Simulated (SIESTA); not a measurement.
A run of SIESTA 5.4.2 is set up as follows.

Contents of run.py:

```python
from ase import Atoms
from ase.calculators.siesta import Siesta
from ase.units import Ry, GPa
from ase.eos import EquationOfState

atoms = Atoms(
    ['Se', 'Se', 'Ti'],
    cell=[
        [3.536, 0.0, 0.0],
        [-1.768, 3.0622658278, 0.0],
        [0.0, 0.0, 6.004],
    ],
    scaled_positions=[
        [0.6666666667, 0.3333333333, 0.7448],
        [0.3333333333, 0.6666666667, 0.2552],
        [0.0, 0.0, 0.0],
    ],
    pbc=True,
)

fdf = {
    'SCFMustConverge': False,
    'DM.InitSpin': ['  1   0.000     0.00     0.00', '  2   0.000     0.00     0.00', '  3   0.000     0.00     0.00'],
    'WriteOrbMom': 'true',
    'OccupationFunction': 'FD',
    'ElectronicTemperature': '0.05 eV',
    'MaxSCFIterations': '120',
    'SCF.Mixer.Method': 'Pulay',
    'SCF.Mixer.Weight': '0.25',
    'SCF.Mixer.History': '8',
    'SCF.DM.Tolerance': '5.0e-05',
    'SCF.H.Tolerance': '1.0e-03 eV',
    'WriteForces': 'true',
    'Charge.Mulliken': 'end',
}
calc = Siesta(
    label="TiSe2",
    command="siesta < PREFIX.fdf > PREFIX.out",
    pseudo_path="pseudos",
    pseudo_qualifier="",
    xc=('LDA', 'PW92'),
    basis_set="DZP",
    mesh_cutoff=800 * Ry,
    energy_shift=0.002 * Ry,
    kpts=[7, 7, 4],
    spin="spin-orbit",
    fdf_arguments=fdf,
)
atoms.calc = calc

cell0 = atoms.cell.copy()
volumes, energies = [], []
for x in [0.94, 0.96, 0.98, 1.0, 1.02, 1.04, 1.06]:
    atoms.set_cell(cell0 * x ** (1 / 3), scale_atoms=True)
    volumes.append(atoms.get_volume() / len(atoms))
    energies.append(atoms.get_potential_energy(force_consistent=True) / len(atoms))
    print(f"V = {volumes[-1]:.5f} A^3/atom   F = {energies[-1]:.6f} eV/atom", flush=True)
v0, e0, b0 = EquationOfState(volumes, energies, eos="birchmurnaghan").fit()
print(f"v0 = {v0:.4f} A^3/atom, e0 = {e0:.5f} eV/atom, B0 = {b0 / GPa:.1f} GPa")
```

Potentials or basis: PseudoDojo 0.4 standard (PBE files, fully relativistic), DZP (energy shift 0.002 Ry).

Launch:

```console
$ python run.py
```

Problem. Estimate the equilibrium volume.

Solution. 21.25 Å³/atom.

Problem. Estimate the pressure derivative of the bulk modulus.

Solution. 4.0 (rough: it moves with the points fitted).

Problem. Predict the bulk modulus at fixed shape and positions.

Solution. 92 GPa.

Energy against volume, from the lowest point:
```tsv
volume (Å³/atom)	energy (meV/atom)
20.371	11.11
20.804	2.79
21.237	0.00
21.671	2.35
22.104	9.35
22.538	20.45
22.971	35.27
```

Caveat: semicore shells carry a single zeta, which can move pressures by several GPa and volumes by a few percent; the potentials were made for another functional, which shifts forces and pressure; the cell was scaled at fixed shape and fractional positions, which overstates the stiffness of a crystal with free parameters, most of all of layers and chains; the basis of atomic orbitals isn't converged, which shifts pressures, moduli and gaps.

Run time: the LDA equation of state with spin-orbit coupling behind this (3 atoms in its input) needed 18 min of wall time on one thread of Arm Neoverse V1. The host was shared with other jobs, which can slow a run.
